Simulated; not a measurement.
Recipe of this trial structure of In2GaAs3: random cell by space group and Wyckoff sites (R-3m, No. 166). Its size is a rough estimate.

```yaml
crystal:
  lattice:
    - [3.47138, 2.00420, 3.87400]
    - [-3.47138, 2.00420, 3.87400]
    - [0.00000, -4.00840, 3.87400]
  atoms:
    - { symbol: In, position: [0.70955, 0.70955, 0.70955] }
    - { symbol: In, position: [0.29045, 0.29045, 0.29045] }
    - { symbol: Ga, position: [0.00000, 0.00000, 0.00000] }
    - { symbol: As, position: [0.50000, 0.50000, 0.00000] }
    - { symbol: As, position: [0.00000, 0.50000, 0.50000] }
    - { symbol: As, position: [0.50000, 0.00000, 0.50000] }
```

The calculation used an electronic-structure code, DFT PBE, scalar-relativistic, plane waves, PAW. Cutoff 420 eV, Gaussian smearing, Γ-centred meshes. Cell and atoms relax first on a coarse mesh and then on a finer one. In between, the cell is made exact in the group found at 0.06 Å. In metals the finer mesh still leaves noise of several meV/atom or more. The steps can't lower the symmetry of their start. No spin polarisation.

A guess keeps its type if space group and coordination stay and the shape of the cell changes little (axis ratios within about 15 %, angles within 6°); the volume may change.

Question: Does it keep its structure type, or change into something else?

Answer: It doesn't keep its type. The symmetry stays R-3m (No. 166). The volume per atom shrinks by 4.8 %, from 27.0 to 25.7 Å³. The shortest distance goes from 2.07 Å (In–As) to 2.88 Å (Ga–As and As–As). The ratio c/a of the conventional cell changes by a factor of 1.67. Counting neighbours within 15 % of an atom's shortest distance, the start has As 2, Ga 8, In 3 and the end As 8, Ga 8, In 4. In detail, at the end In has 3 As at 2.92 Å, 1 Ga at 2.96 Å and 3 In at 3.37 Å; Ga has 6 As at 2.88 Å and 2 In at 2.96 Å; As is surrounded by 2 Ga at 2.88 Å, 4 As at 2.88 Å and 2 In at 2.92 Å.

```xyz
6
Lattice="2.8768 1.6609 5.3685 -2.8768 1.6609 5.3685 0.0000 -3.3218 5.3685" Properties=species:S:1:pos:R:3 pbc="T T T"
In    0.0000    0.0000   13.1414
In    0.0000    0.0000    2.9642
Ga    0.0000    0.0000    0.0000
As    0.0000    1.6609    5.3685
As   -1.4384   -0.8305    5.3685
As    1.4384   -0.8305    5.3685
```

The last run used a 12×12×12 mesh for its 6-atom cell and Gaussian smearing of 0.10 eV. A structure relaxed within its symmetry needn't be a true minimum. Another cell of In2GaAs3 relaxed alike, in I-4m2 (a Materials Project cell), lies 0.46 eV/atom lower, so this cell isn't the stable form at this level.

Wall time of the runs with 6 atoms in the input, where recorded: PBE single point, 1.9 s; PBE cell relaxation (4 runs), 28 s to 4.5 min each. They ran on one thread of Intel Xeon 6975P-C (Granite Rapids). Launch command: `dft run input.yaml --threads 1 --pin off --max-ram 2560MiB --backend cpu --events-out ev --progress --plain --runs-dir out`. Each time covers all that its run computed. The hosts were shared, and the program was a development build.
